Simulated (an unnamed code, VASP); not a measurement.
PtS in VASP and in the unnamed code

Contents of INCAR:

```
ALGO = Normal
EDIFF = 1E-6
ENCUT = 520
GGA = PS
ISIF = 2
ISMEAR = 0
LASPH = T
LCHARG = T
LELF = T
LREAL = F
LVHAR = T
LWAVE = F
NBANDS = 15
NELM = 100
PREC = Accurate
SIGMA = 0.1
```

File KPOINTS:

```
k-points
0
Gamma
  6 6 6
```

Contents of POSCAR:

```
PtS
1.0
    3.0597269078      0.0000000000      0.0000000000
   -1.5298634539      2.6498012308      0.0000000000
    0.0000000000      0.0000000000      3.3823711396
Pt S
1 1
Direct
    0.0000000000      0.0000000000      0.0000000000
    0.6666666700      0.3333333300      0.5000000000
```

Input for the unnamed code:

```yaml
crystal:
  lattice:
    - [3.0597269078, 0.0, 0.0]
    - [-1.5298634539, 2.6498012308, 0.0]
    - [0.0, 0.0, 3.3823711396]
  atoms:
    - { symbol: Pt, position: [0.0, 0.0, 0.0] }
    - { symbol: S, position: [0.66666667, 0.33333333, 0.5] }
basis:
  ecutwfc: 420
kpoints:
  mp_grid: { grid: [6, 6, 6] }
hamiltonian:
  xc: pbesol
scf:
  occupations: { method: gaussian, width: 0.1 }
output:
  forces: true
  stress: true
  eigenvalues: true
```

Alike in both runs: task single point; functional PBEsol; k mesh 6 × 6 × 6; occupations gaussian, width 0.1 eV; no spin polarisation.

|  | VASP | unnamed code |
| --- | --- | --- |
| version | VASP 6.6.1 | unnamed code |
| potentials or method | VASP PAW PBE potentials, release 64 (Pt, S) | scalar-relativistic, plane waves, PAW |
| plane-wave cutoff (eV) | 520 | 420 |
| valence electrons in the cell | 16 | 24 |

|  | VASP | unnamed code | unnamed code less VASP |
| --- | --- | --- | --- |
| gap on the k mesh at the Fermi level (eV) | none | none | - |
| pressure (GPa) | 31.5 | 31.3 | -0.15 |
| largest component of the traceless stress (GPa) | 2.74 | 2.62 | -0.116 |

A gap of «none» marks a metal or a gap that the smearing closes. The two sets of potentials don't hold the same shells in valence.

Caveats: the k mesh is coarse (spacing up to 0.40 Å⁻¹), so the values aren't converged; so large a pressure means that the cell lies far from this level's equilibrium, or that cutoff or potentials fall short (VASP); the potentials were made for another functional, which shifts forces and pressure (VASP). Spin-orbit coupling is left out, which matters for the levels of Pt.

How long it took:

|  | VASP | unnamed code |
| --- | --- | --- |
| wall time | not given | 1.6 s |
| run on | 1 core | 1 thread |
| processor | Intel Xeon Platinum 8488C (Sapphire Rapids) | not recorded |
| launch command | `mpirun -np 1 vasp_std > vasp.out` | `dft run input.yaml --threads 1 --pin off --max-ram 1331MiB --backend cpu --events-out ev --progress --plain --runs-dir out` |

Each run was timed once on a shared host, so it is rough. A time includes anything else that the run computed. The unnamed code was a development build. These times show the scale of the cost.
